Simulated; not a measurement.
# CsCa2Ta3O10: field gradients at two levels of theory

Cell: a computed structure from the Materials Project (it need not be an observed phase).

Space group P4/mmm (No. 123); a = 3.9506, c = 15.5136 Å.

```csv
site,Wyckoff,site symmetry,x,y,z
Cs,1d,4/mmm,0.5000,0.5000,0.5000
Ca,2h,4mm,0.5000,0.5000,0.8519
Ta4,1a,4/mmm,0.0000,0.0000,0.0000
Ta5,2g,4mm,0.0000,0.0000,0.2754
O7,2g,4mm,0.0000,0.0000,0.6086
O9,4i,2mm.,0.5000,0.0000,0.7512
O13,2f,mmm.,0.0000,0.5000,0.0000
O15,2g,4mm,0.0000,0.0000,0.1270
```

One atom of each set is listed.

First run. All values are calculated (DFT, PBE, plane waves and PAW, scalar-relativistic, 420 eV cutoff, Γ-centred 5×5×2 k-points, Fermi–Dirac smearing 0.02 eV), not measured.

```csv
site,V_zz (10²¹ V/m²),η
Cs,0.82,0.00
Ca,1.04,0.00
Ta4,-11.03,0.00
Ta5,-10.96,0.00
O7,-3.98,0.00
O9,-3.28,0.96
O13,-1.12,0.34
O15,-0.093,0.00
```

Second run. The same atoms and settings, except that the functional is r2SCAN and the cutoff is 500 eV.

Question: What does the second run give?

Answer: 

| site | V_zz | η | change of V_zz |
| --- | --- | --- | --- |
| Cs | 1.39 | 0.00 | +0.57 |
| Ca | 1.02 | 0.00 | -0.02 |
| Ta4 | -11.47 | 0.00 | -0.44 |
| Ta5 | -9.09 | 0.00 | +1.87 |
| O7 | -3.85 | 0.00 | +0.13 |
| O9 | 3.36 | 0.95 | – |
| O13 | -1.22 | 0.49 | -0.10 |
| O15 | 0.024 | 0.00 | +0.12 |

The largest change of V_zz along a kept axis is on Ta5, from -10.96 to -9.09. In per cent, |V_zz| changes by +70 on Cs, -2 on Ca, -17 to +4 on Ta, -3 to +9 on O (all sites that start above 0.5, bar those whose gradient vanishes or changes sign or whose main axis turns by over 40°). Where |V_zz| stays above 0.1 and the axes keep their order, η moves most on O13, from 0.34 to 0.49. V_zz changes sign on O15 (same axis). On O9 the largest principal value lies along another axis in the second run, so the two V_zz can't be compared directly.

Without spin–orbit coupling the gradients at and beside Ta can be off by some per cent, at some sites by more. With these PAW files V_zz is typically within 2 to 3 % of all-electron values, but misses above 10 % occur on Ta.
For the first run: The largest force is 0.3 eV/Å, so the atoms aren't at the calculated equilibrium and relaxing them would move these values.
For the second run: At this cell the principal stresses reach 6 GPa in size with r2SCAN, which can matter for small gradients. The largest force is 0.9 eV/Å, so the atoms aren't at the calculated equilibrium and relaxing them would move these values.

Cost: of two timed runs behind this (inputs of 16 atoms), the shorter needed 28 s of wall time and the longer 51 s, on one thread of Arm Neoverse V1. Launch command: `dft run input.yaml --threads 1 --pin off --max-ram 2560MiB --backend cpu --events-out ev --progress --plain --runs-dir out`. The hosts were shared with other jobs. The program was a development build.
